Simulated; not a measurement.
Mg3Fe:

```
Fe Mg
1.0
     2.93339    0.00000    0.00000
     0.00000    4.66957    0.00000
     0.00000    0.00000    5.14882
Fe Mg
1 3
Direct
  0.00000 0.00000 0.15881
  0.00000 0.50000 0.85784
  0.50000 0.50000 0.32017
  0.50000 0.00000 0.66317
```

The cell comes from a database or a generator and needn't be the stable form of this composition.

Alike in all runs: program unnamed; functional PBE; potentials or basis built-in PAW; cutoff 420 eV (not typed: the program's choice for these potentials); k mesh 8 × 5 × 5; occupations fermi-dirac, width 0.05 eV.

Question: Only the start or the spin constraint differs. Which run ends lowest in energy?
A. collinear spin, ferromagnetic start of up to 0.8 μB; fixed moment 0.8
B. collinear spin, ferromagnetic start of up to 3 μB; fixed moment 3
C. collinear spin, ferromagnetic start of up to 2.2 μB; fixed moment 2.2
D. collinear spin, ferromagnetic start of up to 3.8 μB; fixed moment 3.8
E. collinear spin, ferromagnetic start of up to 1.5 μB; fixed moment 1.5
F. collinear spin, program default start; fixed moment 0

Answer: C.

```tsv
start	free energy over the lowest (meV/atom)	net moment (μB)	site or absolute moments (μB)	gap
collinear spin, ferromagnetic start of up to 2.2 μB; fixed moment 2.2	0.0	2.20	Fe +2.41; Mg -0.01, -0.04, -0.06	-
collinear spin, ferromagnetic start of up to 3 μB; fixed moment 3	28.3	3.00	Fe +2.79; Mg +0.05, +0.00, -0.00	-
collinear spin, ferromagnetic start of up to 1.5 μB; fixed moment 1.5	22.2	1.50	Fe +2.05; Mg -0.05, -0.08, -0.10	-
collinear spin, ferromagnetic start of up to 0.8 μB; fixed moment 0.8	74.4	0.80	Fe +1.52; Mg -0.08, -0.10, -0.11	-
collinear spin, ferromagnetic start of up to 3.8 μB; fixed moment 3.8	120.3	3.80	Fe +3.06; Mg +0.12, +0.06	-
collinear spin, program default start; fixed moment 0	139.4	0.00	-	-
collinear spin, ferromagnetic start of up to 4.5 μB; fixed moment 4.5	268.0	4.50	Fe +3.31; Mg +0.17, +0.11, +0.14	-
collinear spin, ferromagnetic start of up to 6 μB; fixed moment 6	733.4	6.00	Fe +3.73; Mg +0.30, +0.24, +0.29	-
```

All polarised runs hold their moment fixed, so the table maps the energy against it. A still lower state may exist.

Caveats: the total moment is fixed, so each spin has its own Fermi level.

Run times: 8 timed runs behind this (PBE single point; inputs of 4 atoms) needed 7.5 to 23 s of wall time each (median 16 s), on 2 threads of Arm Neoverse V1. Launch command: `dft run input.yaml --threads 2 --pin off --max-ram 5632MiB --backend cpu --events-out ev --progress --plain --runs-dir out`. The hosts were shared with other jobs. The program was a development build.
